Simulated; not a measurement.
Crystal: AlFe3.

```
CELL_PARAMETERS angstrom
0.00000 2.88714 2.88714
2.88714 0.00000 2.88714
2.88714 2.88714 0.00000
ATOMIC_POSITIONS crystal
Fe 0.75000 0.75000 0.75000
Fe 0.25000 0.25000 0.25000
Fe 0.50000 0.50000 0.50000
Al 0.00000 0.00000 0.00000
```

The cell comes from a database or a generator and needn't be the stable form of this composition.

Base run:

```yaml
Program: an electronic-structure code
Functional: PBE
Potentials_or_basis: built-in PAW
Cutoff: "420 eV (not typed: the program's choice for these potentials)"
k_mesh: 7 × 7 × 7
Occupations: fermi-dirac, width 0.05 eV
Spin: collinear spin, ferromagnetic start
Starting_moments: "[3.0, 3.0, 3.0, 0.0] μB"
Fixed_moment: 9 μB
```

Its results: pressure 15.2 GPa; site moments Fe +2.93, +2.87; Al +0.02 μB.

Question: After a change of settings the same cell gave: pressure 66.9 GPa; site moments Fe +3.83, +3.76; Al +0.42 μB. Which change was it?
A. fixed moment from 9 μB to 18 μB; moments at the start from [3.0, 3.0, 3.0, 0.0] to [6.0, 6.0, 6.0, 0.0]
B. fixed moment from 9 μB to 2.2 μB; moments at the start from [3.0, 3.0, 3.0, 0.0] to [0.73, 0.73, 0.73, 0.0]
C. fixed moment from 9 μB to 13.5 μB; moments at the start from [3.0, 3.0, 3.0, 0.0] to [4.5, 4.5, 4.5, 0.0]
D. fixed moment from 9 μB to 11.2 μB; moments at the start from [3.0, 3.0, 3.0, 0.0] to [3.73, 3.73, 3.73, 0.0]

Answer: C.

Caveats: the total moment is fixed, so each spin has its own Fermi level; the thresholds are loose for stress; the pressure on the cell as given is tens of GPa (some runs).

Cost: 8 timed runs behind this (PBE single point; inputs of 4 atoms) took 3.5 to 8 s of wall time each (median 5 s), on 2 threads of Intel Xeon Platinum 8259CL (Skylake/Cascade Lake). Launch command: `dft run input.yaml --threads 2 --pin off --max-ram 5632MiB --backend cpu --events-out ev --progress --plain --runs-dir out`. The hosts were shared, and the program was a development build.
